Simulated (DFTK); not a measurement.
## BaO2 in DFTK: convergence with smearing width

Crystal: BaO2.

```
CELL_PARAMETERS angstrom
-1.99145 1.99145 3.55093
1.99145 -1.99145 3.55093
1.99145 1.99145 -3.55093
ATOMIC_POSITIONS crystal
Ba 0.00000 0.00000 0.00000
O 0.60930 0.60930 0.00000
O 0.39070 0.39070 0.00000
```

The cell isn't the ideal one: cell stretched.

```yaml
Program: DFTK 0.8.2
Task: convergence study
Functional: PBEsol
Potentials_or_basis: dojo.nc.sr.pbesol.v0_4_1.standard.upf (PBEsol)
Cutoff: 1143 eV
k_mesh: 4 × 4 × 4
Occupations: cold, width 0.5 eV
Spin: no spin polarisation
```

These are the settings of the first run; the series varies smearing width, with any setting tied to it.

Hardware: 1 thread of Intel(R) Xeon(R) Platinum 8488C (Sapphire Rapids) (shared host).

```
smearing width  energy less the tightest run (meV/atom)  pressure (GPa)  largest force (eV/Å)  gap on the mesh (eV)  SCF cycles
        0.5 eV                                    30.67           -9.84                 1.266                 2.269          11
        0.3 eV                            not converged               -                     -                     -           -
        0.2 eV                                     0.00           -9.63                 1.273                 2.250          11
        0.1 eV                                     0.00           -9.63                 1.273                 2.250          11
       0.05 eV                                     0.00           -9.63                 1.273                 2.250          11
      0.025 eV                                     0.00           -9.63                 1.273                 2.250          11
       0.01 eV                                     0.00           -9.63                 1.273                 2.250          11
```

Against the tightest run, the energy stays within 1 meV/atom from 0.2 eV on; the pressure stays within 0.1 GPa from 0.2 eV on; the largest force stays within 0.005 eV/Å from 0.2 eV on; the gap on the mesh stays within 0.01 eV from 0.2 eV on. The tightest run that finished is the yardstick and may itself not be fully converged.

Caveat, for the tightest run too: the k mesh is coarse (spacing up to 0.56 Å⁻¹), so the values aren't converged; this release of the barium file is off; the files of the heavy main-group elements may lack f projectors, which makes oxides come out too large; with this smearing the Fermi level of a gapped crystal can stick at a band edge; spin-orbit coupling is left out, which moves the levels of the heavy elements.

Cost: 7 timed runs behind this (1 unconverged or failed) lasted 41 s to 8.4 min of wall time each (median 44 s), on one thread of Intel Xeon Platinum 8488C (Sapphire Rapids). Launch command: `julia --threads=1 run.jl`. The machines were shared, so the times are rough.
